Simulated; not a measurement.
The cell is AlGaN2 (P3m1) from a database structure; cell and atoms were relaxed with r2SCAN. It is trigonal, P3m1 (No. 156); conventional cell a = 3.143 Å, c = 5.093 Å, 10.90 Å³ an atom. Al has 4 N at 1.89–1.90 Å; Ga has 4 N at 1.93–1.96 Å; N has 3 Al at 1.90 Å and 1 Ga at 1.96 Å; N has 1 Al at 1.89 Å and 3 Ga at 1.93 Å.

```
Al Ga N
1.0
     3.14342    0.00000    0.00000
    -1.57171    2.72229    0.00000
     0.00000    0.00000    5.09298
Al Ga N
1 1 2
Cartesian
  0.0000 0.0000 5.0896
  1.5717 0.9074 2.5329
  1.5717 0.9074 0.5713
  0.0000 0.0000 3.1962
```

The questions ask for values computed with a PAW code on this geometry. Non-magnetic throughout; all numbers are computed.

Given (12×12×6 mesh): The r2SCAN gap is direct at Γ: 3.39 eV.

(1) Estimate the gap with PBE+SOC on 12×12×6.

(2) How does the gap change from r2SCAN to DDH-PBE0 (6×6×4)?

(3) What does PBE0 give for the gap (6×6×4 mesh)?

(4) Roughly how does the cost of the LDA run (12×12×6) compare with r2SCAN's (12×12×6)?

(5) Relaxed again with PBEsol, is the cell stable at the zone centre, and where do its optical modes lie?

(6) How do the levels compare, in gap and in cost?

Results:

(1) With PBE+SOC the gap is 2.89 eV and direct, at Γ. Spin-orbit coupling itself accounts for 0.00 eV. The gap differs by -0.50 eV from r2SCAN's.

(2) With DDH-PBE0 the gap is 4.48 eV and direct, at Γ. The share of exact exchange is 0.196. The gap differs by +1.09 eV from r2SCAN's.

(3) The PBE0 gap is direct at Γ: 4.92 eV. The gap differs by +1.53 eV from r2SCAN's.

(4) About 0.5 times as much (10 core-seconds against 18 core-seconds, on 2 threads of Arm Neoverse V2, on a shared host).

(5) The zone-centre optical frequencies run from 181 to 698 cm⁻¹, none imaginary (the rest of the zone wasn't tested). With the long-range field the highest mode reaches 809 cm⁻¹. By the program's warning the force constants, and with them frequencies and ε⁰, aren't converged on this mesh.

(6) r2SCAN covers 38 % of the step from PBE to HSE06, while HSE06 needs about 5 times r2SCAN's cost (on a coarser mesh). For gaps to 0.1 eV, spin-orbit coupling (up to 0.01 eV here) can be left out. Among these functionals the gap stays direct.

Only the levels marked +SOC include spin-orbit coupling.

The meshes of the hybrids are coarse, so their gaps aren't converged to the digits shown.
